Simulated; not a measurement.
## Calculated coordination and ⁷Li quadrupole coupling for Li8PbO6

Cell: a Materials Project structure (computed, not necessarily an observed phase), atoms as given.

Space group R-3:H (No. 148); a = 5.5119, c = 15.5830 Å, γ = 120.00°.

| site | Wyckoff | site symmetry | x | y | z |
| --- | --- | --- | --- | --- | --- |
| Li1 | 6c | 3. | 0.0000 | 0.0000 | 0.6539 |
| Li2 | 18f | 1 | 0.6844 | 0.0358 | 0.5451 |
| Pb | 3a | -3. | 0.0000 | 0.0000 | 0.0000 |
| O | 18f | 1 | 0.9796 | 0.6592 | 0.4173 |

One atom of each set is listed; the run and its k-mesh use a cell of 15 atoms with edges of 6.09, 6.09, 6.09 Å.

All values are calculated (DFT, r2SCAN, plane waves and PAW, scalar-relativistic, 500 eV cutoff, Γ-centred 5×5×5 k-points, Fermi–Dirac smearing 0.02 eV), not measured.

Q(⁷Li) = -40.10 mb.

Question: Order the Li environments from the weakest to the strongest quadrupole coupling.
A. Li1: 6 O at 2.14–2.45 Å; also 6 Li at 2.51–2.69 Å
B. Li2: 4 O at 1.87–1.99 Å; also 1 O at 3.21 Å

Answer: A (0.052 MHz, η = 0.00), B (0.096 MHz, η = 0.75).

An axis of threefold or higher order runs through Li1, so V_zz lies along it and η is zero. Like point charges on the first shell alone (each adding as 1/d³) would give the same order.

With these PAW files V_zz is typically within 2 to 3 % of all-electron values, but misses above 10 % occur on Li.

The run behind this (15 atoms in its input) took 34 s (wall time) on one thread of Arm Neoverse V2. Launch command: `dft run input.yaml --threads 1 --pin off --max-ram 2560MiB --backend cpu --events-out ev --progress --plain --runs-dir out`. The host was shared, so the time is rough. The program was a development build.
